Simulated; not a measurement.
The system is PtRh.

```xyz
2
Lattice="1.3703 0.7911 4.4762 -1.3703 0.7911 4.4762 0.0000 -1.5822 4.4762" Properties=species:S:1:pos:R:3 pbc="T T T"
Pt    0.0000    0.0000    0.0000
Rh    0.0000    0.0000    6.7144
```

The cell comes from a database or a generator and needn't be the stable form of this composition.

| Property | Result |
| --- | --- |
| Program | unnamed code |
| Task | relaxation of cell and atoms |
| Functional | HSE06 |
| Potentials or basis | built-in PAW |
| Cutoff | 420 eV (not typed: the program's choice for these potentials) |
| k mesh | 6 × 6 × 6 |
| Occupations | fermi-dirac, width 0.05 eV |
| Spin | no spin polarisation |

At the start: volume 14.56 Å³/atom.

Task: How do energy, volume and symmetry change on relaxing?

Result: It ends after 5 steps and the volume is 14.29 Å³/atom (-1.9 %); space group R-3m (No. 166, to 0.05 Å).

The path:
```tsv
step	energy change (eV)	largest force (eV/Å)	volume (Å³)
1	0.0000	0.0000	29.11
2	-0.0107	0.0000	28.59
3	-0.0109	0.0000	28.55
4	-0.0110	0.0000	28.57
5	-0.0107	0.0000	28.57
```

Final structure:
```yaml
crystal:
  lattice:
    - [1.36729, 0.78941, 4.41181]
    - [-1.36729, 0.78941, 4.41181]
    - [0.00000, -1.57881, 4.41181]
  atoms:
    - { symbol: Pt, position: [0.00000, 0.00000, 0.00000] }
    - { symbol: Rh, position: [0.50000, 0.50000, 0.50000] }
```

Caveat: the k mesh is coarse (spacing up to 0.45 Å⁻¹), so the values aren't converged, least of all with exact exchange; the plane-wave basis is chosen anew once the cell has moved, so the energies of steps on either side of that aren't comparable; the PAW data sets come from PBE, with cores solved anew for the run's functional, which leaves a small shift of forces and pressure.

Time and hardware: the HSE06 cell relaxation behind this (2 atoms in its input) took 3 min (wall time) on one NVIDIA H100 GPU, with 2 threads of AMD EPYC 7R13 (Zen 3). The host was shared, so the time is rough. The program was a development build.
